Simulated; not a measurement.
Runs of the program on TaS2. It takes space group P6_3/mmc (No. 194, hexagonal). The conventional cell has a = 3.339 Å, b = 3.339 Å, c = 12.551 Å, α = 90.00°, β = 90.00°, γ = 120.00°. Around Ta (site symmetry -6m2) lie 6 S at 2.47 Å. S (site symmetry 3m) is surrounded by 3 Ta at 2.47 Å. The cell is a database's computed one.

| task | level | potentials or basis | cell | cutoff (eV) | points for each segment of the path | pressure (GPa) | V0 of scaled cells (Å³/atom) | relaxed volume (Å³/atom) | B0 (GPa) |
| --- | --- | --- | --- | --- | --- | --- | --- | --- | --- |
| relaxation of cell and atoms | LDA | built-in PAW | relaxed | 420 | - | 0.0 | - | (a) | - |
| equation of state | PBE | PseudoDojo standard | as given | 789 | - | - | 20.42 | - | 123 |
| equation of state | BLYP+D3(BJ) | built-in PAW | as given | 420 | - | - | 20.13 | - | (b) |
| relaxation of cell and atoms | PBEsol+D4 | built-in PAW | relaxed | 420 | - | 0.0 | - | 17.92 | - |
| band structure | BPBE | built-in PAW | as given | 420 | 14 | 1.5 | - | - | - |

Alike in all rows: no spin polarisation; k mesh 9 × 9 × 3; smearing fermi-dirac 0.05 eV.

Q: Estimate the missing entries.

A: (a) 17.80; (b) 126.

Caveats: the PAW data sets come from PBE, with cores solved anew for the run's functional, which leaves a small shift of forces and pressure (some runs); the plane-wave basis is chosen anew once the cell has moved, so the energies of steps on either side of that aren't comparable (some runs); the cell was scaled at fixed shape and fractional positions, which overstates the stiffness of a crystal with free parameters, most of all of layers and chains (some runs); this functional lacks dispersion, which binds the layers, so the pressure and a relaxed spacing across them are unreliable (some runs); the potentials were made for another functional, which shifts forces and pressure (some runs).

Wall time of the runs with 6 atoms in the input: BPBE band structure, 9.6 s; PBEsol+D4 cell relaxation, 15 s; BLYP+D3(BJ) equation of state, 16 s; LDA cell relaxation, 21 s; PBE equation of state, 31 s. They ran on 2 threads of Intel Xeon Platinum 8581C (Emerald Rapids). This isn't a like-for-like benchmark. The hosts were shared, so the times are rough. The program was a development build.
